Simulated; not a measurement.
The system is LaP.

```xyz
2
Lattice="0.0000 3.0125 3.0125 3.0125 0.0000 3.0125 3.0125 3.0125 0.0000" Properties=species:S:1:pos:R:3 pbc="T T T"
La    0.0000    0.0000    0.0000
P     3.0125    3.0125    3.0125
```

| Item | Value |
| --- | --- |
| Program | unnamed code |
| Task | relaxation of cell and atoms |
| Functional | PBEsol |
| Dispersion | D4 |
| Potentials or basis | all-electron LAPW, scalar-relativistic |
| Basis error allowed | 0.001 eV/atom |
| k mesh | 8 × 8 × 8 |
| Occupations | fermi-dirac, width 0.05 eV |
| Spin | no spin polarisation |

At the start: volume 27.34 Å³/atom.

Q: How do energy, volume and symmetry change on relaxing?

A: Over 4 steps the energy falls by 9.8 meV/atom and the volume is 26.28 Å³/atom (-3.9 %); space group Fm-3m (No. 225, to 0.05 Å).

The path:
| step | energy change (eV) | largest force (eV/Å) | volume (Å³) |
| --- | --- | --- | --- |
| 1 | 0.0000 | 0.0000 | 54.68 |
| 2 | -0.0195 | 0.0000 | 52.71 |
| 3 | -0.0195 | 0.0000 | 52.57 |
| 4 | -0.0195 | 0.0000 | 52.57 |

Final structure:
```
CELL_PARAMETERS angstrom
0.00000 2.97321 2.97321
2.97321 0.00000 2.97321
2.97321 2.97321 0.00000
ATOMIC_POSITIONS crystal
La 0.00000 0.00000 0.00000
P 0.50000 0.50000 0.50000
```

Time and hardware: the PBEsol+D4 cell relaxation behind this (2 atoms in its input) took 11 s on 2 threads of Arm Neoverse V1, with a peak memory of 0.28 GiB. Launch command: `dft run input.yaml --threads 2 --pin off --max-ram 6144MiB --backend cpu --events-out ev --progress --plain --runs-dir out`. The host was shared, so the time is rough. The program was a development build.
